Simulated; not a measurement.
Runs of the program on BaGaGeH. Symmetry: P3m1, No. 156, trigonal system. The conventional cell has a = 4.334 Å, b = 4.334 Å, c = 5.189 Å, α = 90.00°, β = 90.00°, γ = 120.00°. Ba (site symmetry 3m) has 3 H at 2.59 Å as nearest neighbours. Around Ge (site symmetry 3m) lie 3 Ga at 2.56 Å. Ga (site symmetry 3m) has 1 H at 1.71 Å as nearest neighbours. H (site symmetry 3m) has 1 Ga at 1.71 Å as nearest neighbours.

| screening (1/Å) | gap on the mesh (eV) | pressure (GPa) | largest force (eV/Å) |
| --- | --- | --- | --- |
| 0.3 | (c) | (a) | 0.09 |
| 0.2 | 1.13 | 0.3 | 0.08 |
| 0.1 | 1.37 | 0.1 | 0.08 |
| 0.6 | 0.82 | 0.9 | (b) |
| 0.15 | 1.24 | 0.2 | 0.08 |
| 0.4 | 0.91 | 0.7 | 0.09 |

Alike in all rows: task single point; level HSE06 form with a typed share of exact exchange; potentials or basis built-in PAW; no spin polarisation; cell as given; k mesh 4 × 4 × 3; cutoff (eV) 420; smearing fermi-dirac 0.05 eV.

Task: Fill in the values left out.

Result: (a) 0.5; (b) 0.11; (c) 1.00.

Caveats: odd divisions of the mesh miss points on the zone boundary, where band edges often lie, so the gap on the mesh can be too wide; spin-orbit coupling is left out, which moves the levels of the heavy elements; the PAW data sets come from PBE, with cores solved anew for the run's functional, which leaves a small shift of forces and pressure; the thresholds are loose for stress.

A k mesh can miss the band edges, and the runs leave out spin-orbit coupling on Ba, Ga, Ge.

Run times: 6 timed runs behind this (inputs of 4 atoms) took 21 to 48 s of wall time each (median 22 s), on 2 threads of Intel Xeon Platinum 8259CL (Skylake/Cascade Lake) or Intel Xeon Platinum 8559C (Emerald Rapids). Launch command: `dft run input.yaml --threads 2 --pin off --max-ram 5632MiB --backend cpu --events-out ev --progress --plain --runs-dir out`. The hosts were shared, and the program was a development build.
